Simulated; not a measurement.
**BaO: how the settings move a relaxation**

Aim: see which settings change the result for BaO, by how much, and at what cost.

Computed with an electronic-structure code (reference: DFT, PBEsol, PAW with the program's default frozen-core files, scalar-relativistic; relaxation of cell and atoms, unless a step's input says otherwise).

2 further runs of the same task are left out: 1 that didn't finish, 1 set aside as unsound or not needed. Runs told in other sessions of the task aren't counted.

**1. The structure to begin with**

The structure is cubic, space group Fm-3m (No. 225). Conventional cell: a = 5.500 Å, b = 5.500 Å, c = 5.500 Å, α = 90.00°, β = 90.00°, γ = 90.00°. Around Ba (site symmetry m-3m) lie 6 O at 2.75 Å. O (site symmetry m-3m) is surrounded by 6 Ba at 2.75 Å.

Structure file:

```
Ba O
1.0
     0.00000    2.75000    2.75000
     2.75000    0.00000    2.75000
     2.75000    2.75000    0.00000
Ba O
1 1
Cartesian
  0.0000 0.0000 0.0000
  2.7500 2.7500 2.7500
```

**2. Baseline**

File input.yaml:

```yaml
crystal:
  lattice:
    - [0.0, 2.75, 2.75]
    - [2.75, 0.0, 2.75]
    - [2.75, 2.75, 0.0]
  atoms:
    - { symbol: Ba, position: [0.0, 0.0, 0.0] }
    - { symbol: O, position: [0.5, 0.5, 0.5] }
kpoints:
  mp_grid: { grid: [10, 10, 10] }
scf:
  occupations: { method: fermi_dirac, width: 0.1 }
hamiltonian:
  xc: pbesol
  pseudopotentials: { kind: paw }
relax:
  f_tol: 0.002
  max_steps: 80
  cell: {}
output:
  forces: true
  stress: true
  write_density: true
  write_potential: true
  elf: true
  volumetric_format: npy
```

Started as:

```bash
$ dft run input.yaml --threads 1 --pin off --max-ram 3072MiB --backend cpu --events-out ev --progress --plain --runs-dir out
```

The main lines of its log:

```text
[...]
Basis set: ecut = 420 eV, 869 PW (Γ), exchange–correlation on 54×54×54 points (8 copies of the dense FFT grid, shifted against one another)
[...]
k-points: 47 of 1000
[...]
SCF iter   1: F=—  HF=-6426.106161 eV  |F-HF|=—  |Δ(HF+E_count)|=         —  Δρ=1.40e-2  dr2=8.19e-2  ethr=1.77e-3  ⟨swp⟩=8.0  Hψ=4422  notcnv=0
preconditioner: auto → none  [insulator: Δε(μ)=1.631 eV  Ē_g=13.168 eV  σ=0.100 eV  W_gap=1.00  n_scr=14 (ndim 8)  ℏωp=21.5 eV  f_vac=0.000  D(μ)=0.00/eV (n_scr^D=0)  ε∞_Penn≈3.7]
SCF iter   2: F=—  HF=-6426.088766 eV  |F-HF|=—  |Δ(HF+E_count)|=   1.74e-2  Δρ=2.36e-3  dr2=3.12e-3  ethr=5.12e-4  ⟨swp⟩=2.5  Hψ=1275  notcnv=0
[...]
relax step   1: F+E_penalty+E_count = -6426.08838290 eV  Δ(F+E_penalty+E_count) = +0.000e0 eV  max|allowed force component| = 2.207e-29 eV/Å  Δτ_max = 0.0000 Å  P = -0.429 GPa  Ω = 41.594 Å³  (6 SCF iters, dr2 threshold 1.00e-7 eV, accepted)
[...]
Basis set: ecut = 420 eV, 821 PW (Γ), exchange–correlation on 54×54×54 points (8 copies of the dense FFT grid, shifted against one another)
[...]
relax step   2: F+E_penalty+E_count = -6426.08874620 eV  Δ(F+E_penalty+E_count) = -3.633e-4 eV  max|allowed force component| = 4.983e-29 eV/Å  Δτ_max = 0.0000 Å  P = +0.904 GPa  Ω = 40.923 Å³  energy of the carried Pulay correction = +1.319e-3 eV  (6 SCF iters
[...]
relax step   3: F+E_penalty+E_count = -6426.08910809 eV  Δ(F+E_penalty+E_count) = -7.252e-4 eV  max|allowed force component| = 7.182e-30 eV/Å  Δτ_max = 0.0000 Å  P = -0.007 GPa  Ω = 41.376 Å³  energy of the carried Pulay correction = +4.267e-4 eV  (6 SCF iters
[...]
SCF iter   5: F=—  HF=-6426.088714 eV  |F-HF|=—  |Δ(HF+E_count)|=  4.91e-11  Δρ=3.79e-7  dr2=6.43e-11  ethr=5.22e-12  ⟨swp⟩=2.4  Hψ=692  notcnv=0
SCF iter   6: F=-6426.088714 eV  HF=-6426.088714 eV  |F-HF|=1.82e-12  |Δ(HF+E_count)|=  1.36e-11  Δρ=9.06e-8  dr2=3.93e-12  ethr=1.00e-12  ⟨swp⟩=6.3  Hψ=2737  notcnv=0
[...]
relax step   4: F+E_penalty+E_count = -6426.08871415 eV  Δ(F+E_penalty+E_count) = +3.939e-4 eV  max|allowed force component| = 1.014e-29 eV/Å  Δτ_max = 0.0000 Å  P = -0.026 GPa  Ω = 41.376 Å³  stress off target by 2.56e-2 GPa  SCF on the basis re-selected at t
[...]
SCF converged after 6 iterations
Free energy (F): -6426.088714 eV
[...]
E sigma→0 (E₀):  -6426.088711 eV
[...]
Fermi energy:    9.798290 eV
[...]
  P = ⅓ Tr σ = -0.0256 GPa (-0.256 kbar)
[...]
--- Relaxed structure (3 steps of the walk, 2 accepted, 1 SCFs on fresh bases) ---
[...]
```

Run time: 3.6 s. Hardware: 1 thread of Intel Xeon 6975P-C (Granite Rapids), shared host; peak memory 0.37 GiB.

**3. Changing settings: mp_grid.grid [8, 8, 8], occupations.method fixed, preconditioner kerker, f_tol 0.005, max_displacement 0.05**

File input.yaml:

```yaml
crystal:
  lattice:
    - [0.0, 2.75, 2.75]
    - [2.75, 0.0, 2.75]
    - [2.75, 2.75, 0.0]
  atoms:
    - { symbol: Ba, position: [0.0, 0.0, 0.0] }
    - { symbol: O, position: [0.5, 0.5, 0.5] }
kpoints:
  mp_grid: { grid: [8, 8, 8] }
scf:
  occupations: { method: fixed }
  mixing: { preconditioner: kerker }
hamiltonian:
  xc: pbesol
  pseudopotentials: { kind: paw }
relax:
  f_tol: 0.005
  max_steps: 80
  cell: {}
  max_displacement: 0.05
output:
  forces: true
  stress: true
```

Started as:

```bash
$ dft run input.yaml --threads 1 --pin off --max-ram 3072MiB --backend cpu --events-out ev --progress --plain --runs-dir out
```

Standard output:

```text
Engine: dft
Pseudopotentials: kind: paw
Pseudopotential: Ba, paw, valence charge 10, recommended cutoff 420 eV (normal), Ba.paw
Pseudopotential: O, paw, valence charge 6, recommended cutoff 420 eV (normal), O.paw
Functional definition: PBEsol
  exchange = pbesol_x
  correlation = pbesol_c
Crystal: 2 atoms, lattice volume = 41.594 Å³
Basis set: ecut = 420 eV, 869 PW (Γ), exchange–correlation on 54×54×54 points (8 copies of the dense FFT grid, shifted against one another)
Bands: 12, of which v1, the nominal top of the filled ones, is band 8 counted from 1 (7 counted from 0)
Symmetry: 48 space group operations
Space group: Fm-3m (ITA 225), of the structure as read, at distance tolerance 3.5e-5 Å
k-points: 29 of 512
Non-local potential: Ba, projectors of the file, l = 0: 3, l = 1: 2, l = 2: 2, l = 3: 2
Non-local potential: O, projectors of the file, l = 0: 2, l = 1: 2, l = 2: 1
PAW form: soft (Blöchl's): semilocal exchange-correlation on the pseudo side does not see the compensation charge
PAW frozen core: Ba, regenerated for the run's functional, and the local potential with it (the file was generated under x = pbe(κ = 0.804, μ = 0.2195149727645171), c = pbe(β = 0.06672455060314922))
PAW frozen core: O, regenerated for the run's functional, and the local potential with it (the file was generated under x = pbe(κ = 0.804, μ = 0.2195149727645171), c = pbe(β = 0.06672455060314922))
PAW one-centre angular grid: Ba, 194 points (default); XC on 64 Gauss nodes
PAW one-centre angular grid: O, 110 points (default); XC on 64 Gauss nodes
Initial density: superposition of atomic densities (neutral atoms: chi_scale 0, normalization atom), corrected by the library's trained network
Initial wavefunctions: pseudopotential atomic-orbital guess
Functional: x = pbesol(κ = 0.804, μ = 0.12345679012345678), c = pbesol(β = 0.046)
SCF iter   1: F=—  HF=-6426.106221 eV  |F-HF|=—  |Δ(HF+E_count)|=         —  Δρ=1.39e-2  dr2=8.02e-2  ethr=1.77e-3  ⟨swp⟩=4.8  Hψ=2057  notcnv=0  defer=44
SCF iter   2: F=—  HF=-6426.088880 eV  |F-HF|=—  |Δ(HF+E_count)|=   1.73e-2  Δρ=3.95e-3  dr2=3.09e-3  ethr=5.01e-4  ⟨swp⟩=2.0  Hψ=718  notcnv=0  defer=47
SCF iter   3: F=—  HF=-6426.088376 eV  |F-HF|=—  |Δ(HF+E_count)|=   5.04e-4  Δρ=1.17e-3  dr2=5.58e-4  ethr=1.93e-5  ⟨swp⟩=2.2  Hψ=538  notcnv=0  defer=53
SCF iter   4: F=—  HF=-6426.088397 eV  |F-HF|=—  |Δ(HF+E_count)|=   2.13e-5  Δρ=2.82e-4  dr2=2.45e-5  ethr=3.49e-6  ⟨swp⟩=2.8  Hψ=511  notcnv=0  defer=52
SCF iter   5: F=—  HF=-6426.088412 eV  |F-HF|=—  |Δ(HF+E_count)|=   1.47e-5  Δρ=1.40e-4  dr2=8.76e-6  ethr=1.53e-7  ⟨swp⟩=2.9  Hψ=559  notcnv=0  defer=45
SCF iter   6: F=—  HF=-6426.088411 eV  |F-HF|=—  |Δ(HF+E_count)|=   3.17e-7  Δρ=1.89e-5  dr2=1.65e-7  ethr=5.47e-8  ⟨swp⟩=2.0  Hψ=437  notcnv=0  defer=43
SCF iter   7: F=-6426.088412 eV  HF=-6426.088412 eV  |F-HF|=2.13e-9  |Δ(HF+E_count)|=   1.01e-7  Δρ=2.61e-6  dr2=2.48e-9  ethr=6.25e-10  ⟨swp⟩=4.4  Hψ=1181  notcnv=0
SCF 1 converged in 7 iterations: F = -6426.088412 eV  dr2 = 2.48e-9
relax step   1: F+E_penalty+E_count = -6426.08841158 eV  Δ(F+E_penalty+E_count) = +0.000e0 eV  max|allowed force component| = 1.847e-29 eV/Å  Δτ_max = 0.0000 Å  P = -0.429 GPa  Ω = 41.594 Å³  (7 SCF iters, dr2 threshold 1.00e-7 eV, accepted)
Crystal: 2 atoms, lattice volume = 40.924 Å³
Basis set: ecut = 420 eV, 821 PW (Γ), exchange–correlation on 54×54×54 points (8 copies of the dense FFT grid, shifted against one another)
Initial density: handed on by an earlier stage of this run
Initial wavefunctions: those handed on with the density
iter 1 solved again at ethr=3.72e-7 eV; its pass at ethr=3.10e-3 eV (dr2=5.94e-5 eV) is discarded
SCF iter   1: F=—  HF=-6426.088731 eV  |F-HF|=—  |Δ(HF+E_count)|=         —  Δρ=5.52e-4  dr2=6.11e-5  ethr=3.72e-7  ⟨swp⟩=2.2  Hψ=2205  notcnv=0  defer=25
automatic band count: iteration 1 solves 11 bands in place of 12: the levels show a gap, and the empty bands left out lie too high to hold charge; the band table lists the bands solved (type scf.n_extra_bands for more)
SCF iter   2: F=—  HF=-6426.088749 eV  |F-HF|=—  |Δ(HF+E_count)|=   1.77e-5  Δρ=2.50e-4  dr2=1.53e-5  ethr=3.72e-7  ⟨swp⟩=2.0  Hψ=414  notcnv=0  defer=25
SCF iter   3: F=—  HF=-6426.088761 eV  |F-HF|=—  |Δ(HF+E_count)|=   1.23e-5  Δρ=1.48e-4  dr2=6.51e-6  ethr=9.56e-8  ⟨swp⟩=1.8  Hψ=379  notcnv=0  defer=26
SCF iter   4: F=—  HF=-6426.088770 eV  |F-HF|=—  |Δ(HF+E_count)|=   9.27e-6  Δρ=3.04e-5  dr2=5.03e-7  ethr=4.07e-8  ⟨swp⟩=2.3  Hψ=505  notcnv=0  defer=26
SCF iter   5: F=-6426.088771 eV  HF=-6426.088771 eV  |F-HF|=1.09e-9  |Δ(HF+E_count)|=   5.35e-7  Δρ=3.63e-6  dr2=4.00e-9  ethr=1.25e-9  ⟨swp⟩=4.6  Hψ=1166  notcnv=0
SCF 2 converged in 5 iterations: F = -6426.088771 eV  dr2 = 4.00e-9
relax step   2: F+E_penalty+E_count = -6426.08877090 eV  Δ(F+E_penalty+E_count) = -3.593e-4 eV  max|allowed force component| = 1.087e-29 eV/Å  Δτ_max = 0.0000 Å  P = +0.904 GPa  Ω = 40.924 Å³  energy of the carried Pulay correction = +1.313e-3 eV  (5 SCF iters, dr2 threshold 2.00e-7 eV, rejected (line search))
Crystal: 2 atoms, lattice volume = 41.376 Å³
iter 1 solved again at ethr=2.32e-7 eV; its pass at ethr=3.10e-3 eV (dr2=3.72e-5 eV) is discarded
SCF iter   1: F=—  HF=-6426.089115 eV  |F-HF|=—  |Δ(HF+E_count)|=         —  Δρ=3.80e-4  dr2=2.99e-5  ethr=2.32e-7  ⟨swp⟩=2.2  Hψ=2123  notcnv=0  defer=25
automatic band count: iteration 1 solves 11 bands in place of 12: the levels show a gap, and the empty bands left out lie too high to hold charge; the band table lists the bands solved (type scf.n_extra_bands for more)
SCF iter   2: F=—  HF=-6426.089125 eV  |F-HF|=—  |Δ(HF+E_count)|=   9.36e-6  Δρ=1.69e-4  dr2=7.16e-6  ethr=1.87e-7  ⟨swp⟩=2.0  Hψ=422  notcnv=0  defer=5
SCF iter   3: F=—  HF=-6426.089130 eV  |F-HF|=—  |Δ(HF+E_count)|=   5.62e-6  Δρ=1.02e-4  dr2=3.08e-6  ethr=4.47e-8  ⟨swp⟩=1.8  Hψ=386  notcnv=0  defer=2
SCF iter   4: F=—  HF=-6426.089134 eV  |F-HF|=—  |Δ(HF+E_count)|=   3.29e-6  Δρ=2.09e-5  dr2=2.36e-7  ethr=1.93e-8  ⟨swp⟩=2.1  Hψ=493  notcnv=0  defer=1
SCF iter   5: F=—  HF=-6426.089135 eV  |F-HF|=—  |Δ(HF+E_count)|=   1.26e-6  Δρ=2.43e-6  dr2=1.86e-9  ethr=1.48e-9  ⟨swp⟩=2.2  Hψ=504  notcnv=0
SCF iter   6: F=-6426.089135 eV  HF=-6426.089135 eV  |F-HF|=2.64e-11  |Δ(HF+E_count)|=  8.47e-10  Δρ=3.19e-7  dr2=1.98e-11  ethr=1.00e-12  ⟨swp⟩=5.6  Hψ=1912  notcnv=0
SCF 3 converged in 6 iterations: F = -6426.089135 eV  dr2 = 1.98e-11
relax step   3: F+E_penalty+E_count = -6426.08913489 eV  Δ(F+E_penalty+E_count) = -7.233e-4 eV  max|allowed force component| = 1.009e-29 eV/Å  Δτ_max = 0.0000 Å  P = -0.008 GPa  Ω = 41.376 Å³  energy of the carried Pulay correction = +4.250e-4 eV  (6 SCF iters, accepted)
Initial wavefunctions: pseudopotential atomic-orbital guess (no wavefunctions were taken with the density)
iter 1 solved again at ethr=3.97e-6 eV; its pass at ethr=3.10e-3 eV (dr2=6.35e-4 eV) is discarded
SCF iter   1: F=—  HF=-6426.088751 eV  |F-HF|=—  |Δ(HF+E_count)|=         —  Δρ=2.90e-5  dr2=4.78e-8  ethr=3.97e-6  ⟨swp⟩=2.6  Hψ=2832  notcnv=0  defer=54
eigensolver tolerance schedule: the retry pair's looser diagonalisation over-reported the residual by 13300.04 of it (diagonalisation noise at an unbounded share of the residual, at the tolerance the schedule requests for it); recorded, not acted on — ethr = c·dr2/N_el stays at c = 1.0e-1
SCF iter   2: F=—  HF=-6426.088752 eV  |F-HF|=—  |Δ(HF+E_count)|=   5.62e-7  Δρ=1.41e-5  dr2=1.09e-8  ethr=2.99e-10  ⟨swp⟩=3.0  Hψ=676  notcnv=0  defer=46
SCF iter   3: F=—  HF=-6426.088752 eV  |F-HF|=—  |Δ(HF+E_count)|=   2.14e-8  Δρ=2.90e-6  dr2=4.48e-10  ethr=6.79e-11  ⟨swp⟩=2.0  Hψ=439  notcnv=0  defer=45
SCF iter   4: F=-6426.088752 eV  HF=-6426.088752 eV  |F-HF|=2.73e-12  |Δ(HF+E_count)|=  9.63e-10  Δρ=1.49e-7  dr2=2.50e-12  ethr=1.00e-12  ⟨swp⟩=5.0  Hψ=1746  notcnv=0
SCF 4 converged in 4 iterations: F = -6426.088752 eV  dr2 = 2.50e-12
relax step   4: F+E_penalty+E_count = -6426.08875184 eV  Δ(F+E_penalty+E_count) = +3.830e-4 eV  max|allowed force component| = 1.972e-30 eV/Å  Δτ_max = 0.0000 Å  P = -0.025 GPa  Ω = 41.376 Å³  stress off target by 2.53e-2 GPa  SCF on the basis re-selected at this cell (its energy is not comparable with the rows above)  (4 SCF iters)
basis re-selected at this cell: Δ(F+E_penalty+E_count) = +3.830e-4 eV, ΔP = -0.018 GPa vs the last step (what re-selecting the basis moved, of the pressure what is left beyond the Pulay correction that the steps carried, after the strain that the cell walked since its last selection, with what the two solves' SCF thresholds leave and, on support functions, any second-order correction that the steps lacked; it is no measure of the basis error at this ecutwfc). This SCF's stress stands 2.53e-2 GPa from its target on what of the cell is left free (relax.cell.stress_tol is 5.00e-2 GPa) and its largest allowed force component is 1.97e-30 eV/Å (relax.f_tol is 5.00e-3 eV/Å): within both
SCF converged after 4 iterations
Free energy (F): -6426.088752 eV
Harris-Foulkes:  -6426.088752 eV  (|F-HF|=2.73e-12)
Internal energy: -6426.088752 eV  (E = F + TS)
E sigma→0 (E₀):  -6426.088752 eV
Fermi energy:    8.784918 eV
--- Per-component energies (eV) ---
  E_band       = -11.555708
  E_kinetic    = 344.686787
  E_local      = -549.792347  (includes V_loc(G=0)·N_el)
  E_nonlocal   = 106.721831
  E_hartree    = 195.221377
  E_xc         = -241.613947
  E_vxc        = -231.578023  (∫ρ·V_xc dr)
  E_paw        = -5292.335231  (= ΣΔE_a)
  E_vpaw       = -72.039114  (= ΣTr[D̂ρ^β])
  E_aug_tail   = 0.002388  (compensation charges beyond the density's cutoff)
  E_ewald      = -989.166331
  E_core_change = 0.186721  (= ΣΔE_core)
  E_smearing   = -0.000000  (= −TS)
  E_closure    = 0.000000  (closes the sum)
  Σ components = -6426.088752   (vs F -6426.088752, Δ=0.00e0)
--- Forces (eV/Å), atoms counted from 1 ---
  atom   1  Ba     0.00000000    -0.00000000    -0.00000000
  atom   2  O      0.00000000     0.00000000     0.00000000
  max |Σ_I F_I| component: 4.47e-30 eV/Å
--- Stress (GPa, compression-positive) ---
       -0.025301      -0.000000      -0.000000
       -0.000000      -0.025301       0.000000
       -0.000000      -0.000000      -0.025301
  P = ⅓ Tr σ = -0.0253 GPa (-0.253 kbar)
--- Relaxed structure (3 steps of the walk, 2 accepted, 1 SCFs on fresh bases) ---
  F+E_penalty+E_count = -6426.08875184 eV   max|allowed force component| = 1.972e-30 eV/Å   (the final SCF, on the basis selected at the relaxed cell)
  cell:  # Å, volume = 41.3757 Å³
    - [-8.916901057567285e-35, 2.7451866675846994, 2.7451866675846994]
    - [2.7451866675846994, 2.0381488131582358e-34, 2.7451866675846994]
    - [2.7451866675846994, 2.7451866675846994, -1.9107645123358468e-34]
  atoms:
    - { symbol: Ba, position: [2.446632617044395e-47, -2.595918675033545e-47, -3.2428249263198594e-47] }
    - { symbol: O, position: [0.5, 0.5, 0.5] }
```

Run time: 2.2 s. Hardware: 1 thread of Intel Xeon 6975P-C (Granite Rapids), shared host; peak memory 0.34 GiB.

Changing the k-point mesh, smearing, mixing, convergence setting and walk settings hardly moves the energy: 0.0 meV/atom.

**4. Comparison**

```csv
run,ending,energy change,pressure (GPa),gap (eV),force (eV/Å),cycles,time
reference,converged,0,0.0,1.84,0.00,24,3.6 s
"1: mp_grid.grid [8, 8, 8], occupations.method fixed, preconditioner kerker, f_tol 0.005, max_displacement 0.05",converged,0.0 meV/atom (σ→0),0.0,1.84,0.00,22,2.2 s
```

Times don't compare one to one where runs were asked for different outputs or read a saved state (see the inputs); cycles may leave out searches for a lower state.

What this shows: Changing the k-point mesh, smearing, mixing, convergence setting and walk settings hardly moves the energy: 0.0 meV/atom. The gap of the reference lacks spin-orbit coupling, though the cell holds Ba.
